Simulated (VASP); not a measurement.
Crystal: YSi2Pd2.

```
Pd Y Si
1.0
    -2.06250    2.06250    4.92100
     2.06250   -2.06250    4.92100
     2.06250    2.06250   -4.92100
Pd Y Si
2 1 2
Direct
  0.25000 0.75000 0.50000
  0.75000 0.25000 0.50000
  0.00000 0.00000 0.00000
  0.62500 0.62500 0.00000
  0.37500 0.37500 0.00000
```

```yaml
Program: VASP 6.6.1
Task: single point
Functional: PBE
Potentials_or_basis: VASP PAW PBE potentials, release 64 (Pd, Y_sv, Si)
Cutoff: 520 eV
k_mesh: 9 × 9 × 9
Occupations: fermi-dirac, width 0.05 eV
Spin: no spin polarisation
```

On this cell: pressure 5.9 GPa; largest force 1.444 eV/Å; band gap on the k mesh none (metal or under the smearing width).

The same run follows on a disturbed copy (atoms moved at random, drawn with an rms of 0.05 Å):

```
Pd Y Si
1.0
    -2.06250    2.06250    4.92100
     2.06250   -2.06250    4.92100
     2.06250    2.06250   -4.92100
Pd Y Si
2 1 2
Direct
  0.25422 0.75460 0.50261
  0.74494 0.23669 0.48460
  0.99632 0.00381 0.99476
  0.63023 0.62626 0.01044
  0.38432 0.38358 0.01488
```

Task: What changes?

Result: The energy (extrapolated to zero smearing) moves by -0.5 meV/atom; pressure 5.7 GPa; largest force 1.386 eV/Å; band gap on the k mesh none (metal or under the smearing width).

Forces in eV/Å, atoms in the order of the input:
```
Pd   0.031  0.084 -0.145
Pd   0.617  0.351  0.136
Y    0.035  0.245 -0.146
Si  -0.457 -0.263 -1.148
Si  -0.225 -0.417  1.302
```

Stress tensor (GPa, compression positive):
```
 7.17  0.00  0.57
 0.00  6.20 -0.33
 0.57 -0.33  3.60
```

Caveats: the cell's inner coordinates are idealised or old, which leaves forces on the atoms.

Cost: of two timed runs behind this (PBE single point; inputs of 5 atoms), the shorter took 6 min of wall time and the longer 26 min, on one MPI rank of Intel Xeon Platinum 8259CL (Skylake/Cascade Lake). Launch command: `mpirun -np 1 vasp_std > vasp.out`. The hosts were shared with other jobs.
